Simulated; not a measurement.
Set up this calculation, as the native input.

```yaml
Task: phonons
Functional: PBEsol
Potentials_or_basis: built-in PAW
Cutoff: "420 eV (not typed: the program's choice for these potentials)"
k_mesh: 8 × 8 × 8
Occupations: fermi-dirac, width 0.05 eV
Spin: collinear spin, ferromagnetic start
Starting_moments: "[1.0, 0.0] μB"
q_mesh: 2 × 2 × 2
Path: "[[\"G\", \"X\", \"W\", \"K\", \"G\", \"L\", \"U\", \"W\", \"L\", \"K\"], [\"U\", \"X\"]]"
Points_for_each_segment_of_the_path: 8
```

YbP:

```xyz
2
Lattice="0.0000 2.7757 2.7757 2.7757 0.0000 2.7757 2.7757 2.7757 0.0000" Properties=species:S:1:pos:R:3 pbc="T T T"
Yb    2.7757    2.7757    2.7757
P     0.0000    0.0000    0.0000
```

The input as run:

input.yaml

```yaml
crystal:
  lattice:
    - [0.0, 2.77575, 2.77575]
    - [2.77575, 0.0, 2.77575]
    - [2.77575, 2.77575, 0.0]
  atoms:
    - { symbol: Yb, position: [0.5, 0.5, 0.5], spin: 1.0 }
    - { symbol: P, position: [0.0, 0.0, 0.0] }
hamiltonian:
  xc: pbesol
  pseudopotentials: { kind: paw }
magnetization:
  spin_polarized: true
kpoints:
  mp_grid: { grid: [8, 8, 8] }
scf:
  occupations: { method: fermi_dirac, width: 0.05 }
phonons:
  method: dfpt
  qmesh: [2, 2, 2]
  temperatures: { t_max: 1000, t_step: 100 }
  qpath:
    path:
      - [[0.0, 0.0, 0.0], [0.5, 0.0, 0.5], [0.5, 0.25, 0.75], [0.375, 0.375, 0.75], [0.0, 0.0, 0.0], [0.5, 0.5, 0.5], [0.625, 0.25, 0.625], [0.5, 0.25, 0.75], [0.5, 0.5, 0.5], [0.375, 0.375, 0.75]]
      - [[0.625, 0.25, 0.625], [0.5, 0.0, 0.5]]
    npoints: 8
```

Potentials or basis: built-in PAW.

The run is started by

```sh
$ dft run input.yaml --threads 2 --pin off --max-ram 5632MiB --backend cpu --events-out ev --progress --plain --runs-dir out
```

Results of the run:

The band gap on the k mesh is none (metal or under the smearing width). The net moment is 0.00 μB per cell, the absolute moment is 0.00 μB per cell and the highest phonon frequency is 264 cm⁻¹.

Caveat: spin-orbit coupling is left out, which moves the levels of the heavy elements; the q mesh is small, so phonon branches between its points and thermal values are rough; without U or exact exchange the f levels are misplaced, which can close gaps and shift moments and volumes; some levels weren't fully converged.

It took 43 s on 2 threads of Intel(R) Xeon(R) 6975P-C (Granite Rapids) (shared host), peak memory 0.99 GiB.
